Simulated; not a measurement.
## LDA, PBE, PBEsol and r²SCAN on NiHg

```
Ni Hg
1.0
     3.10170    0.00000    0.00000
     0.00000    3.10170    0.00000
     0.00000    0.00000    3.25815
Ni Hg
1 1
Cartesian
  1.5508 1.5508 1.6291
  0.0000 0.0000 0.0000
```

Atoms are numbered in the order listed.

The conventional cell has a = 3.102 Å, b = 3.102 Å, c = 3.258 Å, α = 90.00°, β = 90.00°, γ = 90.00°. Ni (atom 1) is surrounded by 8 Hg at 2.73 Å and 4 Ni at 3.10 Å. Hg (atom 2) has 8 Ni at 2.73 Å and 4 Hg at 3.10 Å as nearest neighbours.

The cell is the one relaxed in the Materials Project (mp-1057320), not relaxed further here; entries there can be hypothetical.

Spin polarisation is left out, and whether a magnetic state lies lower isn't shown here.

No spin–orbit coupling, which matters for the heavy atoms here.

One fixed cell is solved with several functionals by all-electron LAPW, scalar-relativistically. A positive pressure means that the functional wants a larger cell.

Sampling and basis: a Γ-centred 11×11×10 k mesh, Fermi–Dirac smearing of 0.05 eV, basis error target 0.25 meV/atom, no spin polarisation.

```json
{"setting": "r²SCAN", "P (GPa)": "-5.01", "lowest level at Γ above −25 eV, from the valence-band top or, without a gap, the Fermi level (eV)": "-10.28"}
{"setting": "LDA", "P (GPa)": "-12.43", "lowest level at Γ above −25 eV, from the valence-band top or, without a gap, the Fermi level (eV)": "-9.96"}
{"setting": "PBEsol", "P (GPa)": "-7.81", "lowest level at Γ above −25 eV, from the valence-band top or, without a gap, the Fermi level (eV)": "-9.97"}
{"setting": "PBE", "P (GPa)": "-0.44", "lowest level at Γ above −25 eV, from the valence-band top or, without a gap, the Fermi level (eV)": "-9.94"}
```

Cost: 4 timed runs behind this (inputs of 2 atoms) took 65 to 86 s of wall time each, on one thread of Arm Neoverse V1 (where recorded). Some hosts were shared with other jobs. The program was a development build.
